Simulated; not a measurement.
Calculated ¹⁷O NMR of the central transition for HfH₈S₂O₁₂

Cell: a refined structure from the COD whose atoms were relaxed with PBE, the cell held.

Space group Fddd:1 (No. 70); a = 5.4884, b = 11.6086, c = 25.8710 Å.

| site | Wyckoff | site symmetry | x | y | z |
| --- | --- | --- | --- | --- | --- |
| Hf | 8a | 222 | 0.2500 | 0.2500 | 0.2500 |
| H3 | 32h | 1 | 0.5085 | 0.7689 | 0.3503 |
| H11 | 32h | 1 | 0.4359 | 0.3785 | 0.8169 |
| S | 16g | ..2 | 0.5000 | 0.5000 | 0.3069 |
| O23 | 32h | 1 | 0.0318 | 0.3063 | 0.3159 |
| O31 | 32h | 1 | 0.7194 | 0.4796 | 0.3391 |
| O39 | 32h | 1 | 0.5309 | 0.6020 | 0.2724 |

One atom of each set is listed; the run and its k-mesh use a cell of 46 atoms with edges of 14.18, 13.22, 6.42 Å.

The numbers come from a DFT calculation (PBE, plane waves and PAW, scalar-relativistic, 420 eV cutoff, Γ-centred 4×4×4 k-points, Fermi–Dirac smearing 0.02 eV).

¹⁷O has I = 5/2 and Q = -25.58 mb (Pyykkö 2018); at 35.2 T its Larmor frequency is ν₀ = 203.3 MHz. Only the quadrupole interaction is simulated: positions count from each site's isotropic chemical shift, and J coupling is left out, as are shift anisotropy and dipolar coupling, which fast spinning averages.

Task: Simulate the second-order pattern (fast magic-angle spinning, Gaussian broadening 0.3 kHz) of site O39 (1 S at 1.49 Å, 1 Hf at 2.18 Å, angle 148°).

Result: The calculation gives C_Q = -9.19 MHz and η = 0.17, so ν_Q = 1.38 MHz and the centre of gravity lies at -12.4 ppm (-2.52 kHz).

offset (kHz), height and a bar:
```
   -6.543          0 
   -6.340          2 #
   -6.138          6 ##
   -5.935          7 ##
   -5.733          7 ##
   -5.530          8 ##
   -5.327          8 ##
   -5.125          8 ##
   -4.922          8 ##
   -4.719          9 ###
   -4.517         10 ###
   -4.314         20 ######
   -4.112         44 #############
   -3.909         66 ####################
   -3.706         86 ##########################
   -3.504         78 #######################
   -3.301         63 ###################
   -3.099         57 #################
   -2.896         54 ################
   -2.693         53 ################
   -2.491         53 ################
   -2.288         54 ################
   -2.085         56 #################
   -1.883         60 ##################
   -1.680         66 ####################
   -1.478         80 ########################
   -1.275        100 ##############################
   -1.072         92 ############################
   -0.870         71 #####################
   -0.667         44 #############
   -0.464         10 ###
   -0.262          0
```

At O39 V_zz points along the shorter of its two bonds, to S (within 4°).

Without spin–orbit coupling the gradients at and beside Hf can be off by some per cent, at some sites by more. The entry's hydrogen positions were far off; the other atoms hardly move on relaxation.

The run behind this (46 atoms in its input) took 13 min of wall time on one thread of Arm Neoverse V2. Command: `dft run input.yaml --threads 1 --pin off --max-ram 3072MiB --backend cpu --events-out ev --progress --plain --runs-dir out`. The host was shared, and the program was a development build.
